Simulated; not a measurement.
**K2Se: further runs on the relaxed cell**

The task here is to estimate one member of a computed series from the others.

Program: an electronic-structure code. Level of theory: DFT PBE, scalar-relativistic, plane waves, PAW. These are calculated values, not measurements.

1 further run of the same task is left out (set aside as unsound or not needed).

### Starting point

It takes space group Fm-3m (No. 225, cubic). The conventional cell has a = 7.745 Å, b = 7.745 Å, c = 7.745 Å, α = 90.00°, β = 90.00°, γ = 90.00°. Around K (site symmetry -43m) lie 4 Se at 3.35 Å. Se (site symmetry m-3m) is surrounded by 8 K at 3.35 Å.

As a file:

```
CELL_PARAMETERS angstrom
0.00000 3.87248 3.87248
3.87248 0.00000 3.87248
3.87248 3.87248 0.00000
ATOMIC_POSITIONS crystal
K 0.25000 0.25000 0.25000
K 0.75000 0.75000 0.75000
Se 0.00000 0.00000 0.00000
```

It is the result of an earlier relaxation at this level (volume 38.71 Å³/atom; gap on the mesh: 2.09 eV).

Set-up of the first run:

Input file input.yaml:

```yaml
crystal:
  lattice:
    - [0.0, 3.8724771917, 3.8724771917]
    - [3.8724771917, 0.0, 3.8724771917]
    - [3.8724771917, 3.8724771917, 0.0]
  atoms:
    - { symbol: K, position: [0.25, 0.25, 0.25] }
    - { symbol: K, position: [0.75, 0.75, 0.75] }
    - { symbol: Se, position: [0.0, 0.0, 0.0] }
basis:
  ecutwfc: 420
kpoints:
  mp_grid: { grid: [6, 6, 6] }
  band_path:
    path:
      - [[0.0, 0.0, 0.0], [0.5, 0.0, 0.5], [0.625, 0.25, 0.625]]
      - [[0.375, 0.375, 0.75], [0.0, 0.0, 0.0], [0.5, 0.5, 0.5], [0.5, 0.25, 0.75], [0.5, 0.0, 0.5]]
    npoints: 14
hamiltonian:
  xc: pbe
scf:
  occupations: { method: gaussian, width: 0.02 }
output:
  forces: true
  stress: true
  eigenvalues: true
  populations: true
  dos: { projected: true, de: 0.02, nscf_kmesh: { grid: [9, 9, 9] } }
  bader: true
```

Among the steps run: Electronic structure at the relaxed geometry; Level of theory: r2SCAN; Band edges anywhere in the zone (r2SCAN); Eigenvalues a small step from each edge (r2SCAN); Level of theory: PBE with spin-orbit coupling; Seeking the band edges over the whole zone (PBE with spin-orbit coupling); Eigenvalues a small step from each edge (PBE with spin-orbit coupling); The same geometry with LDA.

One of the session's tables, all rows but one given; the rest of the session is left out.

| level | gap (eV) | pressure (GPa) |
| --- | --- | --- |
| PBE | 2.09 | 0.0 |
| r2SCAN | ? | ? |
| PBE with spin-orbit coupling | 2.00 | 0.0 |
| LDA | 1.84 | -1.8 |

Q: Estimate the row for r2SCAN from the others.

As computed: gap (eV): 2.49; pressure (GPa): -0.4. In the column «gap (eV)» it is the highest.

All at the geometry relaxed with the first.

Time and hardware: 9 of the runs behind this (inputs of 3 atoms) took 3.3 to 48 s of wall time each (median 18 s), on 1 to 4 threads of Intel Xeon Platinum 8259CL (Skylake/Cascade Lake), where recorded. Among them: PBE cell relaxation, 3.3 s on 4 threads; PBE single point, 17 s on one thread; LDA single point, 18 s on one thread; r2SCAN single point, 28 s on one thread; PBE single point with spin-orbit coupling, 48 s on one thread. The times give a sense of scale, and aren't a controlled comparison. Some hosts were shared with other jobs. The program was a development build.
